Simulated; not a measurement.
Crystal: NbRu.

```
Ru Nb
1.0
     3.00000    0.00000    0.00000
     0.00000    3.00000    0.00000
     0.00000    0.00000    3.38000
Ru Nb
1 1
Cartesian
  1.5000 1.5000 1.6900
  0.0000 0.0000 0.0000
```

```yaml
Program: an electronic-structure code
Task: relaxation of cell and atoms
Functional: PBE0
Potentials_or_basis: built-in PAW
Cutoff: "420 eV (not typed: the program's choice for these potentials)"
k_mesh: 5 × 5 × 4
Occupations: fermi-dirac, width 0.05 eV
Spin: no spin polarisation
```

At the start: volume 15.21 Å³/atom.

Q: Where does the relaxation end?

A: It ends after 5 steps and the volume is 15.50 Å³/atom (+1.9 %); space group P4/mmm (No. 123, to 0.05 Å).

The path:
```csv
step,energy change (eV),largest force (eV/Å),volume (Å³)
1,0.0000,0.0000,30.42
2,-0.0179,0.0000,31.05
3,-0.0181,0.0000,31.01
4,-0.0181,0.0000,31.00
5,-0.0183,0.0000,31.00
```

Final structure:
```
Ru Nb
1.0
     2.99916    0.00000    0.00000
     0.00000    2.99916    0.00000
     0.00000    0.00000    3.44648
Ru Nb
1 1
Direct
  0.50000 0.50000 0.50000
  0.00000 0.00000 0.00000
```

Caveat: the k mesh is coarse (spacing up to 0.46 Å⁻¹), so the values aren't converged, least of all with exact exchange; the plane-wave basis is chosen anew once the cell has moved, so the energies of steps on either side of that aren't comparable; the PAW data sets come from PBE, with cores solved anew for the run's functional, which leaves a small shift of forces and pressure.

Timing: the PBE0 cell relaxation behind this (2 atoms in its input) took 53 s (wall time) on one NVIDIA H100 GPU, with 2 threads of AMD EPYC 7R13 (Zen 3). The host was shared, so the time is rough. The program was a development build.
